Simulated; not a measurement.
Relax this structure to zero stress and force, keeping its symmetry:

```
K Hg As
1.0
     4.50600    0.00000    0.00000
    -2.25300    3.90231    0.00000
     0.00000    0.00000    9.97600
K Hg As
2 2 2
Direct
  0.00000 0.00000 0.00000
  0.00000 0.00000 0.50000
  0.33333 0.66667 0.75000
  0.66667 0.33333 0.25000
  0.33333 0.66667 0.25000
  0.66667 0.33333 0.75000
```

Theory: DFT PBE, scalar-relativistic, plane waves, PAW.

Settings: cutoff 420 eV, Γ-centred mesh 9×9×4 on the computed 6-atom cell, Gaussian smearing of 0.10 eV; no spin polarisation.

Q: What does it relax to?

A: The volume rises by 2.19 Å³/atom to 31.43 Å³/atom, and the energy falls by 15.6 meV/atom. Final structure:
```
K Hg As
1.0
     4.61120    0.00000    0.00000
    -2.30560    3.99342    0.00000
     0.00000    0.00000   10.23933
K Hg As
2 2 2
Direct
  0.00000 0.00000 0.00000
  0.00000 0.00000 0.50000
  0.33333 0.66667 0.75000
  0.66667 0.33333 0.25000
  0.33333 0.66667 0.25000
  0.66667 0.33333 0.75000
```

Course of the relaxation (steps run on the plane waves of an earlier cell, and the basis is chosen afresh near the end, so energy and pressure can step there; trial steps that raised the energy were taken back; energies are free energies):

```
step E − E_final (meV/atom) P (GPa) V (Å³/atom)
   1                    15.6     2.50        29.24
   2                     1.4     0.23        30.82
   3                     0.6     0.09        31.14
   4                     0.3     0.01        31.43
   5                     0.0     0.00        31.43
```

Spin–orbit coupling is left out, which can shift energies with elements as heavy as these.

Time and hardware: the PBE cell relaxation behind this (6 atoms in its input) took 23 s (wall time) on 2 threads (processor not recorded). The program was a development build.
